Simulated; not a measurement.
A relaxation computed with an electronic-structure code, from input to last step.

```yaml
crystal:
  lattice:
    - [-3.275352224, 3.275352224, 2.582823393]
    - [3.275352224, -3.275352224, 2.582823393]
    - [3.275352224, 3.275352224, -2.582823393]
  atoms:
    - { symbol: Hf, position: [0.84351362, 0.65648638, 0.5] }
    - { symbol: Hf, position: [0.34351362, 0.84351362, 0.18702724] }
    - { symbol: Hf, position: [0.15648638, 0.34351362, 0.5] }
    - { symbol: Hf, position: [0.65648638, 0.15648638, 0.81297276] }
    - { symbol: Si, position: [0.75, 0.75, 0.0] }
    - { symbol: Si, position: [0.25, 0.25, 0.0] }
basis:
  ecutwfc: 420
kpoints:
  mp_grid: { grid: [10, 10, 10] }
hamiltonian:
  xc: pbesol
scf:
  occupations: { method: gaussian, width: 0.1 }
output:
  forces: true
  stress: true
  eigenvalues: true
relax:
  adjacent_minimum: "off"
  f_tol: 0.005
  max_steps: 80
  cell: { stress_tol: 0.05 }
```

```bash
dft run input.yaml --threads 1 --pin off --max-ram 2560MiB --backend cpu --events-out ev --progress --plain --runs-dir out
```

Method: DFT PBEsol, scalar-relativistic, plane waves, PAW.

Of 6 frames 5 are shown, positions in Å and forces in eV/Å; the SCF threshold varies from step to step. Steps run on the plane waves of an earlier cell, with a Pulay correction in the pressure. The basis is chosen afresh for the last frame, the zero of the energies, and at times for earlier ones too; energy and pressure step there, also at an unchanged geometry. The mark taken_back stands on steps that the optimiser undid.

```xyz
6
Lattice="-3.2754 3.2754 2.5828 3.2754 -3.2754 2.5828 3.2754 3.2754 -2.5828" Properties=species:S:1:pos:R:3:forces:R:3 pbc="T T T" step=1 free_energy_over_end_meV_per_atom=2.36 pressure_GPa=-2.40
Hf    1.0251    2.2503    2.5828    0.0310   -0.0310    0.0000
Hf    2.2503   -1.0251    2.5828   -0.0310   -0.0310    0.0000
Hf    2.2503    1.0251    0.0000   -0.0310    0.0310    0.0000
Hf    1.0251    4.3004    0.0000    0.0310    0.0310    0.0000
Si    0.0000    0.0000    3.8742    0.0000    0.0000    0.0000
Si    0.0000    0.0000    1.2914    0.0000    0.0000    0.0000
6
Lattice="-3.2178 3.2178 2.5549 3.2178 -3.2178 2.5549 3.2178 3.2178 -2.5549" Properties=species:S:1:pos:R:3:forces:R:3 pbc="T T T" step=2 free_energy_over_end_meV_per_atom=7.54 pressure_GPa=4.65 taken_back
Hf    1.0065    2.2113    2.5549    0.0318   -0.0318    0.0000
Hf    2.2113   -1.0065    2.5549   -0.0318   -0.0318    0.0000
Hf    2.2113    1.0065    0.0000   -0.0318    0.0318    0.0000
Hf    1.0065    4.2243    0.0000    0.0318    0.0318    0.0000
Si    0.0000    0.0000    3.8323    0.0000    0.0000    0.0000
Si    0.0000    0.0000    1.2774    0.0000    0.0000    0.0000
6
Lattice="-3.2561 3.2561 2.5722 3.2561 -3.2561 2.5722 3.2561 3.2561 -2.5722" Properties=species:S:1:pos:R:3:forces:R:3 pbc="T T T" step=3 free_energy_over_end_meV_per_atom=-0.06 pressure_GPa=-0.10
Hf    1.0217    2.2344    2.5722   -0.0145    0.0145    0.0000
Hf    2.2344   -1.0217    2.5722    0.0145    0.0145    0.0000
Hf    2.2344    1.0217    0.0000    0.0145   -0.0145    0.0000
Hf    1.0217    4.2778    0.0000   -0.0145   -0.0145    0.0000
Si    0.0000    0.0000    3.8583    0.0000    0.0000    0.0000
Si    0.0000    0.0000    1.2861    0.0000    0.0000    0.0000
6
Lattice="-3.2552 3.2552 2.5714 3.2552 -3.2552 2.5714 3.2552 3.2552 -2.5714" Properties=species:S:1:pos:R:3:forces:R:3 pbc="T T T" step=4 free_energy_over_end_meV_per_atom=-0.07 pressure_GPa=0.02
Hf    1.0199    2.2353    2.5714    0.0102   -0.0102    0.0000
Hf    2.2353   -1.0199    2.5714   -0.0102   -0.0102    0.0000
Hf    2.2353    1.0199    0.0000   -0.0102    0.0102    0.0000
Hf    1.0199    4.2751    0.0000    0.0102    0.0102    0.0000
Si    0.0000    0.0000    3.8571    0.0000    0.0000    0.0000
Si    0.0000    0.0000    1.2857    0.0000    0.0000    0.0000
6
Lattice="-3.2553 3.2553 2.5716 3.2553 -3.2553 2.5716 3.2553 3.2553 -2.5716" Properties=species:S:1:pos:R:3:forces:R:3 pbc="T T T" step=6 free_energy_over_end_meV_per_atom=0.00 pressure_GPa=0.00
Hf    1.0205    2.2348    2.5716    0.0000    0.0000    0.0000
Hf    2.2348   -1.0205    2.5716    0.0000    0.0000    0.0000
Hf    2.2348    1.0205    0.0000    0.0000    0.0000    0.0000
Hf    1.0205    4.2759    0.0000    0.0000    0.0000    0.0000
Si    0.0000    0.0000    3.8574    0.0000    0.0000    0.0000
Si    0.0000    0.0000    1.2858    0.0000    0.0000    0.0000
```

The run took 2.2 min on 1 thread of Intel(R) Xeon(R) 6975P-C (Granite Rapids), with other jobs on the host, peak memory 0.83 GiB.

Spin–orbit coupling is left out, which can shift energies with elements as heavy as these.